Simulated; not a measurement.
All cells below were computed with r2SCAN (plane-wave PAW, no spin polarisation, atoms fixed as given).

Question: Which of them gave these results: gap on the mesh 2.67 eV, pressure -0.4 GPa, largest force 1.48 eV/Å, largest positive Bader charge +2.02 e?
A.
SrTl (500 eV, 9×9×9 mesh on the cell that ran, as a rule the primitive one, fermi-dirac 0.0725 eV)
```
Sr Tl
1.0
     3.87261    0.00000    0.00000
     0.00000    3.87261    0.00000
     0.00000    0.00000    3.87261
Sr Tl
1 1
Cartesian
  0.0000 0.0000 0.0000
  1.9363 1.9363 1.9363
```
B.
ZrIr2 (500 eV, 8×8×8 mesh on the cell that ran, as a rule the primitive one, fermi-dirac 0.0709 eV)
```
Zr Ir
1.0
     0.00000    3.73634    3.73634
     3.73634    0.00000    3.73634
     3.73634    3.73634    0.00000
Zr Ir
2 4
Direct
  0.00000 0.00000 0.00000
  0.25000 0.25000 0.25000
  0.62500 0.62500 0.62500
  0.12500 0.62500 0.62500
  0.62500 0.62500 0.12500
  0.62500 0.12500 0.62500
```
C.
CsLuS2 (500 eV, 5×5×3 mesh on the cell that ran, as a rule the primitive one, gaussian 0.1606 eV)
```
Lu S Cs
1.0
     2.02254    3.57787    0.03492
    -2.00276    3.56645   -0.02338
     0.10462   -2.36873    7.68926
Lu S Cs
1 2 1
Cartesian
  0.1514 2.2974 3.8952
  -0.0969 -0.1298 5.3935
  0.0406 4.6457 2.3442
  2.0190 1.1221 7.7175
```

Answer: C. The others gave SrTl: no gap, 6.1 GPa; ZrIr2: no gap, -8.6 GPa.

Origins: CsLuS2, a known structure type with other elements, at an estimated volume; SrTl, a known structure type with other elements, at an estimated volume; ZrIr2, a database entry at a rescaled volume. Caveats for one or more cells: an odd or shifted mesh can miss the band edges, so this level's true gap may be smaller; wide smearing.

Time and hardware: 3 timed runs behind this (inputs of 2 to 6 atoms) needed 16 to 58 s of wall time each, on one thread (processor not recorded). The program was a development build.
